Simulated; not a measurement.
# MnIr: the effect of functional

MnIr:

```
Ir Mn
1.0
     2.77936    0.00000    0.00000
     0.00000    2.77936    0.00000
     0.00000    0.00000    3.71445
Ir Mn
1 1
Cartesian
  0.0000 0.0000 0.0000
  1.3897 1.3897 1.8572
```

The cell isn't the ideal one: volume scaled by 1.06.

Alike in all runs:

| Item | Value |
| --- | --- |
| Program | unnamed code |
| Task | single point |
| Potentials or basis | built-in PAW |
| k mesh | 10 × 10 × 7 |
| Occupations | fermi-dirac, width 0.05 eV |
| Spin | collinear spin, ferromagnetic start |
| Starting moments | [0.6, 4.0] μB |

```csv
functional,cutoff,pressure (GPa),moment (μB)
LDA,420 eV (not typed: the program's choice for these potentials),-28.2,2.56
PBEsol,420 eV (not typed: the program's choice for these potentials),?,?
r2SCAN,500 eV (not typed: the program's choice for these potentials),-7.0,3.34
```

Q: What does the run with functional PBEsol give?

A: Pressure -18.8 GPa; moment 2.90 μB.

Caveats: the PAW data sets come from PBE, with cores solved anew for the run's functional, which leaves a small shift of forces and pressure; the starting moments weren't kept; the magnetic or orbital state may not be the lowest (some runs).

Wall time of the runs with 2 atoms in the input: r2SCAN single point, 19 s; PBEsol single point, 23 s; LDA single point, 37 s. They ran on 2 threads of AMD EPYC (Zen 3). Each time covers all that its run computed. The hosts were shared, so the times are rough. The program was a development build.
